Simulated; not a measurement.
# BaZrO3 (Pm-3m): settings compared, part 2 of 2

The steps go on from the part before.

### Step 4. Band structure, r2SCAN

Input file input.yaml:

```yaml
crystal:
  lattice:
    - [4.19134, 0.0, 0.0]
    - [0.0, 4.19134, 0.0]
    - [0.0, 0.0, 4.19134]
  atoms:
    - { symbol: Ba, position: [0.0, 0.0, 0.0] }
    - { symbol: Zr, position: [0.5, 0.5, 0.5] }
    - { symbol: O, position: [0.5, 0.5, 0.0] }
    - { symbol: O, position: [0.5, 0.0, 0.5] }
    - { symbol: O, position: [0.0, 0.5, 0.5] }
hamiltonian:
  xc: r2scan
  pseudopotentials: { kind: paw }
kpoints:
  mp_grid: { grid: [6, 6, 6] }
  band_path:
    path:
      - [[0.0, 0.0, 0.0], [0.0, 0.5, 0.0], [0.5, 0.5, 0.0], [0.0, 0.0, 0.0], [0.5, 0.5, 0.5], [0.0, 0.5, 0.0]]
      - [[0.5, 0.5, 0.0], [0.5, 0.5, 0.5]]
    npoints: 14
scf:
  occupations: { method: fermi_dirac, width: 0.05 }
  n_extra_bands: 12
output:
  forces: true
  stress: true
  eigenvalues: true
  fatbands: false
```

Potentials or basis: built-in PAW.

On the command line:

```
$ dft run input.yaml --threads 2 --pin off --max-ram 5632MiB --backend cpu --events-out ev --progress --plain --runs-dir out
```

Output:

```text
Warning: RAYON_NUM_THREADS=2 ignored (pool sized by the plan → 2); use --threads N
scf.n_extra_bands = 12 over 20 filled bands (N_el = 40.0): the run solves 32 bands
Engine: dft, x86_64-unknown-linux-gnu
Pseudopotentials: kind: paw
Pseudopotential: Ba, paw, valence charge 10, recommended cutoff 500 eV (meta_gga), Ba.paw
[... 63 lines left out ...]
  atom   3  O      0.00000000     0.00000000     0.00000000
  atom   4  O      0.00000000    -0.00000000    -0.00000000
  atom   5  O      0.00000000     0.00000000    -0.00000000
  max |Σ_I F_I| component: 5.09e-29 eV/Å
--- Stress (GPa, compression-positive) ---
        1.633684       0.000000       0.000000
        0.000000       1.633684       0.000000
        0.000000       0.000000       1.633684
  P = ⅓ Tr σ = 1.6337 GPa (16.337 kbar)
--- Band table (eV; the first three rows and the last of 20) ---
  k-point 0: bands = ["-38.9489", "-16.3923", "-16.3923", "-16.3923", "-16.3377", "-7.7869", "-7.5501", "-7.5501", "-1.0788", "-1.0788", "-1.0788", "8.0669", "8.0669", "8.0669", "8.4955", "8.4955", "8.4955", "9.3062", "9.3062", "9.3062", "13.2799", "13.2799", "13.2799", "14.7767", "14.7767", "16.3499", "17.5248", "17.5248", "18.7135", "18.7135", "18.7135", "20.7514"]
  k-point 1: bands = ["-38.9480", "-16.5358", "-16.3905", "-16.3905", "-16.2512", "-7.7955", "-7.5451", "-7.3454", "-1.0606", "-1.0606", "-1.0330", "7.6125", "7.9804", "7.9804", "8.2744", "8.2744", "8.3224", "8.6736", "9.2197", "9.2197", "13.3615", "13.8687", "13.8687", "15.1931", "15.2199", "16.9193", "17.5257", "18.3826", "18.3924", "18.8238", "18.8238", "20.8874"]
  k-point 2: bands = ["-38.9462", "-16.7081", "-16.3869", "-16.3869", "-16.1859", "-7.8994", "-7.5350", "-6.8196", "-1.0236", "-1.0236", "-0.9421", "6.4319", "7.7635", "7.7635", "7.9334", "7.9334", "8.0087", "8.0150", "9.1074", "9.1074", "13.5433", "15.0736", "15.0736", "16.0711", "16.2445", "17.5216", "17.8254", "18.2117", "18.8941", "18.8941", "19.7594", "20.6393"]
  k-point 19: bands = ["-38.9383", "-16.6616", "-16.6616", "-16.6616", "-16.1992", "-6.5571", "-6.5571", "-6.5571", "-1.5664", "-1.5664", "-1.5664", "5.7093", "5.7093", "6.0369", "7.0104", "7.0104", "7.0104", "9.5220", "9.5220", "9.5220", "16.2234", "16.2234", "16.2234", "17.0728", "17.0728", "17.0728", "19.3594", "19.3594", "20.4632", "20.4632", "20.4632", "20.6642"]
```

bands.tsv:

```text
[... 101 lines left out ...]
5.613370	-50.367291	-28.090707	-28.090707	-28.087265	-27.628595	-18.001199	-17.987337	-17.987337	-12.990533	-12.990533	-12.987762	-5.719871	-5.699643	-5.380993	-4.432833	-4.416534	-4.416534	-1.919615	-1.919615	-1.907543	4.801642	4.802133	4.802133	5.639662	5.648103	5.648103	7.874659	7.935893	9.027859	9.027859	9.059468	9.231228
5.666909	-50.367237	-28.090581	-28.090581	-28.090581	-27.628125	-17.986089	-17.986089	-17.986089	-12.995336	-12.995336	-12.995336	-5.719680	-5.719680	-5.392064	-4.418568	-4.418568	-4.418568	-1.906936	-1.906936	-1.906936	4.794394	4.794394	4.794394	5.643879	5.643879	5.643879	7.930433	7.930433	9.034204	9.034204	9.034204	9.235258
```

It took 2.9 s on 2 threads of AMD EPYC 9R45 (Zen 5), shared host; peak memory 0.58 GiB.

What came out:

| Item | Value |
| --- | --- |
| Free energy | -11875.4201 eV |
| Pressure | 1.6 GPa |
| Band gap on the k mesh | 3.76 eV, indirect (least direct gap 3.97 eV) |
| Band gap along the path | 3.76 eV, indirect (least direct gap 3.97 eV) |

Levels at the corners of the path, in eV from the valence-band top:
| point | band 18 | band 19 | band 20 | band 21 | band 22 | band 23 |
| --- | --- | --- | --- | --- | --- | --- |
| Γ | -0.22 | -0.22 | -0.22 | 3.76 | 3.76 | 3.76 |
| X | -1.65 | -0.45 | -0.45 | 4.12 | 6.24 | 6.24 |
| M | -0.92 | -0.80 | -0.05 | 6.23 | 6.23 | 7.05 |
| Γ | -0.22 | -0.22 | -0.22 | 3.76 | 3.76 | 3.76 |
| R | 0.00 | 0.00 | 0.00 | 6.70 | 6.70 | 6.70 |
| X | -1.65 | -0.45 | -0.45 | 4.12 | 6.24 | 6.24 |
| M | -0.92 | -0.80 | -0.05 | 6.23 | 6.23 | 7.05 |
| R | 0.00 | 0.00 | 0.00 | 6.70 | 6.70 | 6.70 |

Caveat: spin-orbit coupling is left out, which moves the levels of the heavy elements; the PAW data sets come from PBE, with cores solved anew for the run's functional, which leaves a small shift of forces and pressure. r2SCAN opens gaps a little over a GGA but as a rule still falls short of measured ones.

### Step 5. The runs side by side

| level | cutoff (eV) | gap on the mesh (eV) | pressure (GPa) |
| --- | --- | --- | --- |
| LDA | 420 | 3.13 | -5.2 |
| PBEsol | 420 | 3.16 | -1.2 |
| r2SCAN | 500 | 3.76 | 1.6 |

Alike in all rows: task band structure; potentials or basis built-in PAW; no spin polarisation; cell as given; k mesh 6 × 6 × 6; smearing fermi-dirac 0.05 eV.

On the cell as given the gap runs from 3.13 eV (LDA) to 3.76 eV (r2SCAN). The pressure there spans -5.2 GPa (LDA) to 1.6 GPa (r2SCAN); a positive pressure means that this level wants a larger cell, a negative one a smaller.

Caveats: spin-orbit coupling is left out, which moves the levels of the heavy elements; the PAW data sets come from PBE, with cores solved anew for the run's functional, which leaves a small shift of forces and pressure.

Absolute energies hang on the potentials; compare differences alone.
